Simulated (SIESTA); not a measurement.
**Te2Pd (Merenskyite) under changes of volume**

One of the cells (24.593 Å³/atom); the others are scaled copies at fixed shape and fractional positions:

```xyz
3
Lattice="4.0632 0.0000 0.0000 -2.0316 3.5189 0.0000 0.0000 0.0000 5.1601" Properties=species:S:1:pos:R:3 pbc="T T T"
Te    2.0316    1.1730    3.8701
Te    0.0000    2.3459    1.2900
Pd    0.0000    0.0000    0.0000
```

```yaml
Program: SIESTA 5.4.2
Functional: PBE
Potentials_or_basis: PseudoDojo 0.4 standard (PBE files)
Basis: DZP (energy shift 0.003 Ry; two zetas on semicore shells)
Grid_cutoff: 800 Ry
Energy_shift: 0.003 Ry
k_mesh: 8 × 8 × 5
Occupations: fermi-dirac, width 0.05 eV
Spin: no spin polarisation
```

```tsv
volume (Å³/atom)	energy over the lowest point (meV/atom)	pressure (GPa)	largest force (eV/Å)
22.664	180.40	18.3	2.196
23.147	130.70	14.9	1.897
23.629	90.14	12.1	1.647
24.593	31.48	7.3	1.190
25.075	?	?	?
25.558	0.00	3.6	0.806
```

Question: What does the run at 25.075 Å³/atom give?

Answer: Energy over the lowest point 13.10 meV/atom; pressure 5.1 GPa; largest force 0.979 eV/Å.

Worked out: A Birch-Murnaghan fit of order 3 (a polynomial in V^(-2/3)) to the other rows has no minimum within the range. It gives 12.66 meV/atom at 25.075 Å³/atom, against the run's 13.10, and -dE/dV = 5.2 GPa, against 5.1.

Energies are extrapolated to zero smearing.

Caveats: the cell's inner coordinates are idealised or old, which leaves forces on the atoms; the basis of atomic orbitals isn't converged, which shifts pressures, moduli and gaps.

Time and hardware: 6 timed runs behind this (PBE single point; inputs of 3 atoms) took 66 to 74 s of wall time each (median 70 s), on one thread of Arm Neoverse V1. Launch command of the longest: `siesta < Te2Pd.fdf > Te2Pd.out 2>&1`. The hosts were shared with other jobs, which can slow a run.
